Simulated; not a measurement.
# ZrB (Fm-3m): further runs

Runs on ZrB. Level: PBEsol. Tasks: band structure.

Everything below comes from runs of the program. Logs are shortened: lines on timing, memory, paths and dates and some standing lists are left out, and cuts for length are marked.

## (1) The crystal as given

Symmetry: Fm-3m, No. 225, cubic system. Conventional cell: a = 4.650 Å, b = 4.650 Å, c = 4.650 Å, α = 90.00°, β = 90.00°, γ = 90.00°. Zr (site symmetry m-3m) has 6 B at 2.33 Å as nearest neighbours. B (site symmetry m-3m) has 6 Zr at 2.33 Å as nearest neighbours.

## (2) Band structure, PBEsol

input.yaml

```yaml
crystal:
  lattice:
    - [0.0, 2.325, 2.325]
    - [2.325, 0.0, 2.325]
    - [2.325, 2.325, 0.0]
  atoms:
    - { symbol: Zr, position: [0.0, 0.0, 0.0] }
    - { symbol: B, position: [0.5, 0.5, 0.5] }
kpoints:
  mp_grid: { grid: [10, 10, 10] }
  band_path:
    path:
      - [0.0, 0.0, 0.0]
      - [0.5, 0.0, 0.5]
      - [0.5, 0.25, 0.75]
      - [0.375, 0.375, 0.75]
      - [0.0, 0.0, 0.0]
      - [0.5, 0.5, 0.5]
      - [0.625, 0.25, 0.625]
      - [0.5, 0.25, 0.75]
    npoints: 12
scf:
  occupations: { method: fermi_dirac, width: 0.05 }
hamiltonian:
  xc: pbesol
  pseudopotentials: { kind: all_electron, lapw: { basis_error: 0.001 } }
output:
  forces: true
  stress: true
  eigenvalues: true
```

Potentials or basis: all-electron LAPW, scalar-relativistic.

Launch:

```
$ dft run input.yaml --threads 1 --pin off --max-ram 3072MiB --backend cpu --events-out ev --progress --plain --runs-dir out
```

Output:

```text
Warning: RAYON_NUM_THREADS=1 ignored (pool sized by the plan → 1); use --threads N
LAPW: plane waves up to 8.021 Å⁻¹, error target 1.0e-3 eV per atom; small_component_spin mean_spin; B in spheres of 0.981 Å, 5 of its electrons in bands, Dirac shells []; Zr in spheres of 1.344 Å, 30 of its electrons in bands, Dirac shells [] (how accurate: hamiltonian.pseudopotentials.lapw.basis_error, Limitations)
Engine: dft, aarch64-unknown-linux-gnu
Pseudopotentials: kind: all_electron
Pseudopotential: Zr, LAPW, valence charge 30, lapw/all_electron/scalar/gaussian/Zr, Koelling and Harmon's equation, gaussian nucleus
Pseudopotential: B, LAPW, valence charge 5, lapw/all_electron/scalar/gaussian/B, Koelling and Harmon's equation, gaussian nucleus
Functional definition: PBEsol
  exchange = pbesol_x
  correlation = pbesol_c
Crystal: 2 atoms, lattice volume = 25.136 Å³
Basis set: ecut = 245.14920259864434 eV, 229 PW (Γ), exchange–correlation at level 2
Bands: 22, of which v1, the nominal top of the filled ones, is band 18 counted from 1 (17 counted from 0)
Symmetry: 48 space group operations
Space group: Fm-3m (ITA 225), of the structure as read, at distance tolerance 2.9e-5 Å
k-points: 47 of 1000
Non-local potential: Zr, projectors of the file, none
Non-local potential: B, projectors of the file, none
Initial density: superposition of atomic densities (chi_scale 0.1, normalization cell, long waves kept (reshape's long-wave potential 0.00 eV rms))
Initial wavefunctions: plane waves of lowest kinetic energy (no species holds an atomic orbital)
Functional: x = pbesol(κ = 0.804, μ = 0.12345679012345678), c = pbesol(β = 0.046)
iter 1 solved again at ethr=5.20e-3 eV; its pass at ethr=1.00e-1 eV (dr2=1.82e0 eV) is discarded
SCF iter   1: F=—  HF=-98546.115861 eV  |F-HF|=—  |Δ(HF+E_count)|=         —  Δρ=7.14e-2  dr2=1.82e0  ethr=5.20e-3  ⟨swp⟩=2.0  Hψ=6673  notcnv=0
preconditioner: auto → Kerker (q_TF=auto, 2.883 Å⁻¹)  [metal: Δε(μ)=0.145 eV  Ē_g=18.190 eV  σ=0.050 eV  W_gap=0.47  n_scr=14 (ndim 8)  ℏωp=26.7 eV  f_vac=0.000  D(μ)=1.19/eV (n_scr^D=14)]
SCF iter   2: F=—  HF=-98545.442593 eV  |F-HF|=—  |Δ(HF+E_count)|=   6.73e-1  Δρ=2.69e-2  dr2=2.65e-1  ethr=5.20e-3  ⟨swp⟩=2.8  Hψ=2875  notcnv=0
SCF iter   3: F=—  HF=-98545.394728 eV  |F-HF|=—  |Δ(HF+E_count)|=   4.79e-2  Δρ=1.38e-2  dr2=7.09e-2  ethr=7.57e-4  ⟨swp⟩=2.0  Hψ=3182  notcnv=0
iter 4 solved again at ethr=1.98e-6 eV; its pass at ethr=2.03e-4 eV (dr2=6.94e-4 eV) is discarded
SCF iter   4: F=—  HF=-98545.387435 eV  |F-HF|=—  |Δ(HF+E_count)|=         —  Δρ=1.88e-3  dr2=6.96e-4  ethr=1.98e-6  ⟨swp⟩=2.1  Hψ=5255  notcnv=0
the basis was enlarged: its passes take 141.0 KiB over the memory plan, 1 of 1 planned eigensolver slots
SCF iter   5: F=—  HF=-98545.386468 eV  |F-HF|=—  |Δ(HF+E_count)|=   9.66e-4  Δρ=1.06e-3  dr2=2.79e-4  ethr=1.98e-6  ⟨swp⟩=2.0  Hψ=2982  notcnv=0
SCF iter   6: F=—  HF=-98545.386451 eV  |F-HF|=—  |Δ(HF+E_count)|=   1.78e-5  Δρ=3.80e-4  dr2=5.00e-5  ethr=7.98e-7  ⟨swp⟩=2.0  Hψ=2982  notcnv=0
SCF iter   7: F=—  HF=-98545.386445 eV  |F-HF|=—  |Δ(HF+E_count)|=   6.09e-6  Δρ=5.31e-5  dr2=6.04e-7  ethr=1.43e-7  ⟨swp⟩=2.0  Hψ=2982  notcnv=0
SCF iter   8: F=—  HF=-98545.386444 eV  |F-HF|=—  |Δ(HF+E_count)|=   9.07e-8  Δρ=1.99e-5  dr2=1.14e-7  ethr=1.73e-9  ⟨swp⟩=2.0  Hψ=2982  notcnv=0
SCF iter   9: F=-98545.386444 eV  HF=-98545.386444 eV  |F-HF|=7.28e-10  |Δ(HF+E_count)|=   3.17e-8  Δρ=2.40e-6  dr2=8.82e-10  ethr=3.26e-10  ⟨swp⟩=2.8  Hψ=3065  notcnv=0
SCF 1 converged in 9 iterations: F = -98545.386444 eV  dr2 = 8.82e-10
NSCF: frozen V_eff on 85 k-points
SCF converged after 9 iterations
Free energy (F): -98545.386444 eV
Harris-Foulkes:  -98545.386444 eV  (|F-HF|=7.28e-10)
Internal energy: -98545.378321 eV  (E = F + TS)
E sigma→0 (E₀):  -98545.382382 eV
Entropy (-TS):   -0.008124 eV (-4.062 meV/atom)
Fermi energy:    16.167798 eV
--- Per-component energies (eV) ---
  E_band       = -4342.612876
  E_kinetic    = 101767.427674
  E_xc         = -3165.509205
  E_electrostatic = -197147.296790  (all electrons and nuclei)
  E_smearing   = -0.008124  (= −TS)
  E_closure    = 0.000000  (closes the sum)
  E_atoms      = -98529.939280  (free atoms, spherical and without spin; not in F)
  Σ components = -98545.386444   (vs F -98545.386444, Δ=0.00e0)
  Basis errors (estimates in eV, not in F): energy 3.8e-4 per atom: plane waves 3.5e-4 (1.9e-4 summed), levels above the bands 1.5e-36, relativity 7.4e-9, radial functions 3.3e-5, core shells 1.3e-12; eigenvalues (radial functions only) 3.9e-6; not estimated: angular momenta, meshes, grids; target (lapw.basis_error) 1.0e-3; muffin-tin radii B 0.981 Å, Zr 1.344 Å
--- Forces (eV/Å), atoms counted from 1 ---
  atom   1  Zr    -0.00000000     0.00000000    -0.00000000
  atom   2  B      0.00000000    -0.00000000     0.00000000
  max |Σ_I F_I| component: 2.66e-30 eV/Å
--- Stress (GPa, compression-positive) ---
       29.212432       0.000000      -0.000000
        0.000000      29.212432       0.000000
       -0.000000       0.000000      29.212432
  P = ⅓ Tr σ = 29.2124 GPa (292.124 kbar)
--- Band table (eV; the first three rows and the last of 47) ---
  k-point 0: bands = ["-379.6031", "-292.7325", "-292.7325", "-292.7325", "-154.2452", "-150.1650", "-150.1650", "-150.1650", "-150.1514", "-150.1514", "-30.4773", "-8.2513", "-8.2513", "-8.2513", "7.8620", "18.0678", "18.0678", "18.0678", "19.8734", "19.8734", "20.0158", "20.0158"]
  k-point 1: bands = ["-379.6031", "-292.7325", "-292.7325", "-292.7325", "-154.2452", "-150.1650", "-150.1650", "-150.1650", "-150.1514", "-150.1514", "-30.4658", "-8.3510", "-8.2605", "-8.2605", "8.1360", "17.3095", "17.7847", "17.7847", "18.7628", "18.7628", "20.3795", "21.9491"]
  k-point 2: bands = ["-379.6031", "-292.7325", "-292.7325", "-292.7325", "-154.2452", "-150.1650", "-150.1650", "-150.1650", "-150.1514", "-150.1514", "-30.4354", "-8.6040", "-8.2845", "-8.2845", "8.8891", "15.9714", "16.5807", "16.5807", "19.2668", "19.2668", "20.8441", "24.2053"]
  k-point 46: bands = ["-379.6031", "-292.7325", "-292.7325", "-292.7325", "-154.2452", "-150.1650", "-150.1650", "-150.1650", "-150.1514", "-150.1514", "-30.3138", "-8.9430", "-8.7779", "-8.5987", "10.5905", "15.0799", "15.3631", "15.4868", "20.6083", "22.0784", "23.1239", "24.3294"]
```

Run time: 10 s. Hardware: 1 thread of Arm Neoverse V2, shared host; peak memory 0.27 GiB.

Results:

```yaml
Free_energy: -98545.3864 eV
Pressure: 29.2 GPa
Band_gap_along_the_path: none (metal or under the smearing width)
```

Levels at the corners of the path, in eV from the Fermi level:
| point | band 15 | band 16 | band 17 | band 18 | band 19 | band 20 | band 21 | band 22 |
| --- | --- | --- | --- | --- | --- | --- | --- | --- |
| Γ | -8.31 | 1.90 | 1.90 | 1.90 | 3.71 | 3.71 | 3.85 | 3.85 |
| X | -6.46 | -1.15 | -0.28 | 2.57 | 2.57 | 5.50 | 6.95 | 6.95 |
| W | -5.45 | -0.97 | -0.97 | -0.96 | 5.21 | 5.21 | 6.96 | 8.35 |
| K | -5.62 | -1.75 | -0.70 | 0.30 | 3.21 | 6.05 | 7.30 | 9.28 |
| Γ | -8.31 | 1.90 | 1.90 | 1.90 | 3.71 | 3.71 | 3.85 | 3.85 |
| L | -4.21 | -3.54 | -1.41 | -1.41 | 5.78 | 5.78 | 7.38 | 8.24 |
| U | -5.62 | -1.75 | -0.70 | 0.30 | 3.21 | 6.05 | 7.30 | 9.28 |
| W | -5.45 | -0.97 | -0.97 | -0.96 | 5.21 | 5.21 | 6.96 | 8.35 |

Caveat: the pressure on the cell as given is tens of GPa.

## (3) Band structure, PBEsol

input.yaml: that of step 2 with these lines changed.

```diff
@@ -25,3 +25,6 @@
   xc: pbesol
-  pseudopotentials: { kind: all_electron, lapw: { basis_error: 0.001 } }
+  pseudopotentials:
+    kind: all_electron
+    lapw: { basis_error: 0.001 }
+    relativity: none
 output:
```

Potentials or basis: all-electron LAPW, non-relativistic.

Launch:

```
$ dft run input.yaml --threads 1 --pin off --max-ram 3072MiB --backend cpu --events-out ev --progress --plain --runs-dir out
```

Run time: 9.7 s. Hardware: 1 thread of Arm Neoverse V2, shared host; peak memory 0.26 GiB.

The run converged. Its results:

```yaml
Free_energy: -96968.5225 eV
Pressure: 30.4 GPa
Band_gap_along_the_path: none (metal or under the smearing width)
```

Levels at the corners of the path, in eV from the Fermi level:
```tsv
point	band 16	band 17	band 18	band 19	band 20	band 21
Γ	1.81	1.81	1.81	3.56	3.56	3.90
X	-1.19	-0.07	2.69	2.69	5.30	6.72
W	-0.88	-0.88	-0.87	5.18	5.18	6.73
K	-1.65	-0.56	0.30	3.29	5.86	7.15
Γ	1.81	1.81	1.81	3.56	3.56	3.90
L	-3.37	-1.44	-1.44	5.59	5.59	7.38
U	-1.65	-0.56	0.30	3.29	5.86	7.15
W	-0.88	-0.88	-0.87	5.18	5.18	6.73
```

Caveat: the pressure on the cell as given is tens of GPa; relativity is left out, which matters for the heavier elements.

## (4) Band structure, PBEsol

input.yaml: that of step 3 with these lines changed.

```diff
@@ -25,6 +25,3 @@
   xc: pbesol
-  pseudopotentials:
-    kind: all_electron
-    lapw: { basis_error: 0.001 }
-    relativity: none
+  pseudopotentials: { kind: all_electron, datasets: crystal }
 output:
@@ -33 +30,3 @@
   eigenvalues: true
+  elf: true
+  volumetric_format: npy
```

Potentials or basis: all-electron PAW datasets made for the crystal.

Launch:

```
$ dft run input.yaml --threads 1 --pin off --max-ram 3072MiB --backend cpu --events-out ev --progress --plain --runs-dir out
```

It took 6.3 s on 1 thread of Arm Neoverse V2, shared host; peak memory 0.34 GiB.

The run converged. Its results:

* Free energy: -98545.3869 eV
* Pressure: 29.2 GPa
* Band gap along the path: none (metal or under the smearing width)

Levels at the corners of the path, in eV from the Fermi level:
```csv
point,band 6,band 7,band 8,band 9,band 10,band 11
Γ,1.90,1.90,1.90,3.71,3.71,3.85
X,-1.15,-0.28,2.57,2.57,5.50,6.94
W,-0.97,-0.97,-0.96,5.21,5.21,6.96
K,-1.75,-0.70,0.30,3.21,6.05,7.30
Γ,1.90,1.90,1.90,3.71,3.71,3.85
L,-3.54,-1.41,-1.41,5.78,5.78,7.38
U,-1.75,-0.70,0.30,3.21,6.05,7.30
W,-0.97,-0.97,-0.96,5.21,5.21,6.96
```

Caveat: the pressure on the cell as given is tens of GPa.

## (5) Band structure, PBEsol

input.yaml: that of step 4 with these lines changed.

```diff
@@ -25,3 +25,6 @@
   xc: pbesol
-  pseudopotentials: { kind: all_electron, datasets: crystal }
+  pseudopotentials:
+    kind: all_electron
+    lapw: { basis_error: 0.001 }
+    dirac_shells: { Zr: ["3p", "3d"] }
 output:
@@ -30,3 +33 @@
   eigenvalues: true
-  elf: true
-  volumetric_format: npy
```

Potentials or basis: all-electron LAPW, inner shells corrected to Dirac's equation.

Launch:

```
$ dft run input.yaml --threads 1 --pin off --max-ram 3072MiB --backend cpu --events-out ev --progress --plain --runs-dir out
```

Wall time 10 s (1 thread of Arm Neoverse V2, shared host); peak memory 0.27 GiB.

Results (log left out):

```yaml
Free_energy: -98556.7640 eV
Pressure: 29.2 GPa
Band_gap_along_the_path: none (metal or under the smearing width)
```

Levels at the corners of the path, in eV from the Fermi level:
```csv
point,band 15,band 16,band 17,band 18,band 19,band 20,band 21,band 22
Γ,-8.31,1.90,1.90,1.90,3.71,3.71,3.85,3.85
X,-6.46,-1.15,-0.28,2.57,2.57,5.50,6.95,6.95
W,-5.45,-0.97,-0.97,-0.96,5.21,5.21,6.96,8.35
K,-5.62,-1.75,-0.70,0.30,3.21,6.05,7.30,9.28
Γ,-8.31,1.90,1.90,1.90,3.71,3.71,3.85,3.85
L,-4.21,-3.54,-1.41,-1.41,5.78,5.78,7.38,8.24
U,-5.62,-1.75,-0.70,0.30,3.21,6.05,7.30,9.28
W,-5.45,-0.97,-0.97,-0.96,5.21,5.21,6.96,8.35
```

Caveat: the pressure on the cell as given is tens of GPa.

## (6) Summary

| potentials or basis | cutoff (eV) | basis error allowed | pressure (GPa) |
| --- | --- | --- | --- |
| all-electron LAPW, scalar-relativistic | 245 | 0.001 eV/atom | 29.2 |
| all-electron LAPW, non-relativistic | 246 | 0.001 eV/atom | 30.4 |
| all-electron PAW datasets made for the crystal | 260 | - | 29.2 |
| all-electron LAPW, inner shells corrected to Dirac's equation | 245 | 0.001 eV/atom | 29.2 |

Alike in all rows: task band structure; level PBEsol; no spin polarisation; cell as given; k mesh 10 × 10 × 10; smearing fermi-dirac 0.05 eV.

Caveats: the pressure on the cell as given is tens of GPa; relativity is left out, which matters for the heavier elements (some runs).

Compare energies only between runs with the same functional and basis.
